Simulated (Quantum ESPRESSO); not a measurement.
## Si: dielectric tensor and Born charges under several settings

```
CELL_PARAMETERS angstrom
0.00000 2.72185 2.72185
2.72185 0.00000 2.72185
2.72185 2.72185 0.00000
ATOMIC_POSITIONS crystal
Si 0.50000 0.50000 0.50000
Si 0.75000 0.75000 0.75000
```

All runs used Quantum ESPRESSO 7.5; potentials GBRV 1.5 LDA; given cell; no spin polarisation; cutoff 612 eV; occupations smeared at first, fixed for the response.

| level | k mesh (s: shifted) | ε∞ (diagonal) | Born charge of atom 1 (e) | sum of the Born charges (e) |
| --- | --- | --- | --- | --- |
| LDA | 8 × 8 × 8 | ? | ? | ? |
| LDA | 10 × 10 × 10 | 13.83 | -0.03 | -0.06 |

What stands in the row left open?

ε∞ 14.69; Born charge of atom 1 -0.10 e; sum of the Born charges -0.19 e.

Caveats: on a mesh that holds Γ this program's dielectric tensor can be off by some percent beyond the error of the mesh.

For the row left open. Caveat: the mesh is thin for the dielectric tensor, Born charges and intensities, which usually come out too large; on a mesh that holds Γ this program's dielectric tensor can be off by some percent beyond the error of the mesh; the Born charges break their sum rule by 0.19 e, a sign of too thin a mesh.

Of two timed runs behind this (inputs of 2 atoms), the shorter took 44 s of wall time and the longer 62 s, on one thread of Arm Neoverse V1. The hosts were shared, so the times are rough.
